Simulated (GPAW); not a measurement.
# TiGa (P4/mmm) in GPAW: settings compared

Aim: see how the results for TiGa move with the level of theory and the settings. Levels: PBE, PBEsol, LDA. Tasks: single point, electron localisation function.

All numbers are computed with GPAW 26.7.0; they aren't measurements. Logs are shortened: lines on timing, memory, paths and dates and some standing lists are left out, and cuts for length are marked. The log counts tension as positive stress, the text compression.

## Step 1: The crystal as given

The structure is tetragonal, space group P4/mmm (No. 123). The conventional cell has a = 2.796 Å, b = 2.796 Å, c = 3.953 Å, α = 90.00°, β = 90.00°, γ = 90.00°. Ga (site symmetry 4/mmm) has 8 Ti at 2.80 Å and 4 Ga at 2.80 Å as nearest neighbours. Ti (site symmetry 4/mmm) is surrounded by 8 Ga at 2.80 Å and 4 Ti at 2.80 Å.

The cell comes from a database or a generator and needn't be the stable form of this composition.

## Step 2: Single point, PBE

Input file run.py:

```python
from ase.dft.bandgap import bandgap
from ase.io import read, write
from ase.units import Bohr, GPa
from gpaw import GPAW, PW
from gpaw.elf import elf_from_dft_calculation

atoms = read('POSCAR')

calc = GPAW(mode=PW(600),
            xc='PBE',
            kpts={'size': (9, 9, 7), 'gamma': True},
            occupations={'name': 'methfessel-paxton', 'order': 0, 'width': 0.02},
            nbands=17,
            convergence={'density': 1e-05, 'energy': 1e-05},
            maxiter=150,
            txt='gpaw.txt')
atoms.calc = calc
energy = atoms.get_potential_energy()
forces = atoms.get_forces()
stress = atoms.get_stress()
calc.write('gs.gpw')
write('result.traj', atoms)
print(f'Energy: {energy:.6f} eV')
print('Forces (eV/A):')
print(forces.round(4))
print('Stress (GPa):', (stress / GPa).round(3))
print('Fermi level:', round(calc.get_fermi_level(), 4), 'eV')
print(f'Gap: {bandgap(calc)[0]:.4f} eV, direct: {bandgap(calc, direct=True)[0]:.4f} eV')

# fields on the real-space grid
write('density.cube', atoms, data=calc.get_pseudo_density() * Bohr**3)
write('potential.cube', atoms, data=calc.get_electrostatic_potential())
write('elf.cube', atoms, data=elf_from_dft_calculation(calc).data)
```

Input file POSCAR:

```
TiGa
1.0
    2.7959607906      0.0000000000      0.0000000000
    0.0000000000      2.7959607906      0.0000000000
    0.0000000000      0.0000000000      3.9528880200
Ga Ti
1 1
Direct
    0.0000000000      0.0000000000      0.0000000000
    0.5000000000      0.5000000000      0.5000000000
```

Potentials or basis: GPAW PAW data sets (gpaw-data 1.2.1), pw.

Command:

```sh
> OMP_NUM_THREADS=1 python run.py
```

gpaw.txt:

```text
__  _  _
 | _ |_)|_||  |
 |__||  | ||/\| - 26.7.0

Input parameters:
  mode=PW(ecut=600.0),
  convergence={'density': 1e-05, 'energy': 1e-05},
  kpts=MonkhorstPack(size=(9, 9, 7), gamma=True),
  maxiter=150,
  nbands=17,
  occupations=Occupations(name='methfessel-paxton', order=0, width=0.02),
  xc=XC(name='PBE')

Diagonalizing LCAO Hamiltonian
Converting LCAO to pw mode
   .------.
  /|      |
 * |      |
 | |      |
 | | Ti   |
 | .------.
 |/      /
 Ga-----*

Atoms  # Å, Bohr magnetons
|   | symbol |        x |        y |        z |    initial magnetic moments |
|---|--------|----------|----------|----------|-----------------------------|
| 0 |     Ga | 0.000000 | 0.000000 | 0.000000 | ( 0.0000,  0.0000,  0.0000) |
| 1 |     Ti | 1.397980 | 1.397980 | 1.976444 | ( 0.0000,  0.0000,  0.0000) |

Unit cell  # Å
| periodic |        x |        y |        z |  lengths |    angles |
|----------|----------|----------|----------|----------|-----------|
|      yes | 2.795961 | 0.000000 | 0.000000 | 2.795961 | 90.000000 |
|      yes | 0.000000 | 2.795961 | 0.000000 | 2.795961 | 90.000000 |
|      yes | 0.000000 | 0.000000 | 3.952888 | 3.952888 | 90.000000 |

Number of symmetries: 16
Symmetry operations  # r_c * U_cc + t_c -> r_c
|    | kind |            matrix            |
|----|------|------------------------------|
|  0 |  E   |  1, 0, 0,  0, 1, 0,  0, 0, 1 |
|  1 |  σ   |  1, 0, 0,  0, 1, 0,  0, 0,-1 |
|  2 |  σ   |  1, 0, 0,  0,-1, 0,  0, 0, 1 |
|  3 |  C2  |  1, 0, 0,  0,-1, 0,  0, 0,-1 |
|  4 |  σ   |  0, 1, 0,  1, 0, 0,  0, 0, 1 |
|  5 |  C2  |  0, 1, 0,  1, 0, 0,  0, 0,-1 |
|  6 |  C4  |  0, 1, 0, -1, 0, 0,  0, 0, 1 |
|  7 |  S4  |  0, 1, 0, -1, 0, 0,  0, 0,-1 |
|  8 |  C4  |  0,-1, 0,  1, 0, 0,  0, 0, 1 |
|  9 |  S4  |  0,-1, 0,  1, 0, 0,  0, 0,-1 |
| 10 |  σ   |  0,-1, 0, -1, 0, 0,  0, 0, 1 |
| 11 |  C2  |  0,-1, 0, -1, 0, 0,  0, 0,-1 |
| 12 |  σ   | -1, 0, 0,  0, 1, 0,  0, 0, 1 |
| 13 |  C2  | -1, 0, 0,  0, 1, 0,  0, 0,-1 |
| 14 |  C2  | -1, 0, 0,  0,-1, 0,  0, 0, 1 |
| 15 |  i   | -1, 0, 0,  0,-1, 0,  0, 0,-1 |

BZ-sampling:
  Number of BZ points: 567
  Number of IBZ points: 60

  Monkhorst-Pack size: [9, 9, 7]
  Monkhorst-Pack shift: [0, 0, 0]

K-points  # in reciprocal-cell coordinates
|     |                                coordinates |     weight |
|-----|--------------------------------------------|------------|
|   0 | (  0.00000000,   0.00000000,   0.00000000) | 0.00176367 |
|   1 | (  0.00000000,   0.00000000,   0.14285714) | 0.00352734 |
|   2 | (  0.00000000,   0.00000000,   0.28571429) | 0.00352734 |
|   3 | (  0.00000000,   0.00000000,   0.42857143) | 0.00352734 |
|   4 | (  0.11111111,   0.00000000,   0.00000000) | 0.00705467 |
|   5 | (  0.11111111,   0.00000000,   0.14285714) | 0.01410935 |
|   6 | (  0.11111111,   0.00000000,   0.28571429) | 0.01410935 |
|   7 | (  0.11111111,   0.00000000,   0.42857143) | 0.01410935 |
|   8 | (  0.11111111,   0.11111111,   0.00000000) | 0.00705467 |
|   9 | (  0.11111111,   0.11111111,   0.14285714) | 0.01410935 |
| ... |                                            |            |
|  59 | (  0.44444444,   0.44444444,   0.42857143) | 0.01410935 |

Plane wave coefficients: 1055
Cutoff: 600.0 eV

Spin-components: 1 (collinear spins)
Bands:           17
Projectors:      11
Spin-degeneracy: 2
Datatype:        complex128

Parallelization:
  kpt:    1
  domain: 1
  band:   1

Density:
  Valence electrons: 15.0
  Components: 1
  Grid points: [16 16 24]
  Charge: 0.0  # |e|

Potential:
  Grid points: [16 16 24]

species:
  Ga:
    name:    Gallium
    Z:       31.0
    valence: 3
    core:    28
    charge:  0.0  # [|e|]
    compensation charges:
      type: gauss
      rc: 0.37  # [Å]
      lmax: 2
    cutoffs:
      filter: 2.06  # [Å]
      core: 4.17  # [Å]
    projectors
    | kind |    occ | energy [eV] | rcut [Å] |
    |------|--------|-------------|----------|
    |   4s |  2.000 |      -8.945 |    1.164 |
    |   4p |  1.000 |      -2.580 |    1.164 |
    |    s |        |      18.266 |    1.164 |
    |    p |        |      24.631 |    1.164 |
    |    d |        |       0.000 |    1.164 |

    Using partial waves for Ga as LCAO basis

  Ti:
    name:    Titanium
    Z:       22.0
    valence: 12
    core:    10
    charge:  0.0  # [|e|]
    compensation charges:
      type: gauss
      rc: 0.38  # [Å]
      lmax: 2
    cutoffs:
      filter: 2.23  # [Å]
      core: 1.02  # [Å]
    projectors
    | kind |    occ | energy [eV] | rcut [Å] |
    |------|--------|-------------|----------|
    |   3s |  2.000 |     -62.623 |    1.270 |
    |   4s |  2.000 |      -4.466 |    1.270 |
    |   3p |  6.000 |     -38.862 |    1.058 |
    |   4p |  0.000 |      -1.466 |    1.058 |
    |   3d |  2.000 |      -4.258 |    1.058 |
    |    d |        |      22.953 |    1.058 |

    Using partial waves for Ti as LCAO basis

Reference energy: -76108.685811  # eV

eigensolver:
  PPCG
  Converge bands: occupied
  niter=2

density mixing:
  MSR1-Mixer
  Pratt-step length: 0.05
  Maximum mixing coefficient: 0.75
  Old densities: 10
  SVD Regularization: 0.005
  Good broyden scale: 1.0
  Trust region scale: 1.0
  Backstep threshold: 4.0
  History deletion threshold: 6.0
  Fourier metric: weight=20.0, sigma=0.015

occupation numbers:
  Methfessel-Paxton:
    width: 0.0200  # eV
    order: 0

poisson solver:
  ecut: 4800.0  # eV

xc functional:
  name: PBE with 2 nearest neighbor stencil

convergence criteria:
- Maximum integral of absolute [dens]ity change: 1e-05 electrons / valence electron
- Maximum [total energy] change in last 3 cyles: 1e-05 eV / valence electron
- Maximum integral of absolute [eigenst]ate change: 4e-08 eV^2 / valence electron
maximum number of iterations: 150

SCF iterations
|iter     | |      energy | eigst |  dens |
|---------|-|-------------|-------|-------|
|iter:   1| |  -10.677467 | -0.04 |       |
|iter:   2| |  -10.645623 | -2.33 | -1.19 |
|iter:   3| |  -10.487318 | -1.66 | -1.22 |
|iter:   4| |  -10.490604 | -3.37 | -1.87 |
|iter:   5| |  -10.491921 | -3.63 | -2.18 |
|iter:   6| |  -10.491181 | -3.98 | -2.43 |
|iter:   7| |  -10.491184 | -5.88 | -3.44 |
|iter:   8| |  -10.491185c| -6.85 | -3.89 |
|iter:   9| |  -10.491185c| -8.16c| -4.67 |
|iter:  10| |  -10.491185c| -9.22c| -5.58c|

Converged in 10 steps
Energy contributions relative to reference atoms: (reference = -76108.685811)

Energy contributions:
  Kinetic:          23.134270
  Coulomb:         -19.024700
  Zero:             -0.012460
  External:          0.000000
  Xc:              -14.587974
  Entropy:          -0.000642
  Spinorbit:         0.000000
  ----------------------------
  Free energy:     -10.491506
  Extrapolated:    -10.491185

dipole moment: (-7.145570, -7.145570, -10.102302)  # |e|*Ang

Fermi level: 8.931
Eigenvalues  # (at kpt = [0.000, 0.000, 0.000])
| band index |      eig [eV] | occ [0-2] |
|------------|---------------|-----------|
|          0 |       -47.719 |     2.000 |
|          1 |       -24.166 |     2.000 |
|          2 |       -23.661 |     2.000 |
|          3 |       -23.661 |     2.000 |
|          4 |        -1.353 |     2.000 |
|          5 |         7.226 |     2.000 |
[... 9 lines left out ...]
|         15 |        23.347 |     0.000 |
|         16 |        28.734 |     0.000 |

No gap
No difference between direct/indirect transitions

Forces  # eV/Ang
|       x |       y |       z |
|---------|---------|---------|
| 0.00000 | 0.00000 | 0.00000 |  # Ga   0
| 0.00000 | 0.00000 | 0.00000 |  # Ti   1

Stress tensor  # eV/Ang^3
|         x |         y |         z |
|-----------|-----------|-----------|
| -0.016424 |  0.000000 |  0.000000 |
|  0.000000 | -0.016424 |  0.000000 |
|  0.000000 |  0.000000 | -0.017357 |

# Writing to gs.gpw (mode='')
```

It took 20 s on 1 thread of Arm Neoverse V1, shared host; peak memory 0.16 GiB.

Results:

- Free energy: -10.4915 eV
- Pressure: 2.7 GPa
- Band gap on the k mesh: none (metal or under the smearing width)

## Step 3: Single point, PBEsol

Edit run.py of step 2 so:

```diff
@@ -2,5 +2,6 @@
 from ase.io import read, write
-from ase.units import Bohr, GPa
-from gpaw import GPAW, PW
-from gpaw.elf import elf_from_dft_calculation
+from ase.units import GPa
+from gpaw import GPAW, PW, setup_paths
+
+setup_paths.insert(0, '.')
 
@@ -9,3 +10,3 @@
 calc = GPAW(mode=PW(600),
-            xc='PBE',
+            xc='PBEsol',
             kpts={'size': (9, 9, 7), 'gamma': True},
@@ -28,6 +29 @@
 print(f'Gap: {bandgap(calc)[0]:.4f} eV, direct: {bandgap(calc, direct=True)[0]:.4f} eV')
-
-# fields on the real-space grid
-write('density.cube', atoms, data=calc.get_pseudo_density() * Bohr**3)
-write('potential.cube', atoms, data=calc.get_electrostatic_potential())
-write('elf.cube', atoms, data=elf_from_dft_calculation(calc).data)
```

POSCAR is that of step 2.

Potentials or basis: PAW data sets generated in the run's folder for this functional, pw.

Command:

```sh
> gpaw-setup -f PBEsol Ga Ti
> OMP_NUM_THREADS=1 python run.py
```

Wall time 22 s (1 thread of Arm Neoverse V1, shared host); peak memory 0.16 GiB.

The run converged. Its results:

- Free energy: -11.5442 eV
- Pressure: -2.3 GPa
- Band gap on the k mesh: none (metal or under the smearing width)

Stress tensor (GPa, compression positive):
```
-2.37  0.00  0.00
 0.00 -2.37  0.00
 0.00  0.00 -2.21
```

Levels at points of the mesh, in eV from the Fermi level:
```
           k point  band 4  band 5  band 6  band 7  band 8  band 9  band 10  band 11  band 12  band 13
(0.00, 0.00, 0.00)  -32.47  -10.29   -1.72   -0.88   -0.44    2.26     2.26     3.31     6.75     8.07
```

(Part 1 of 2 ends here.)
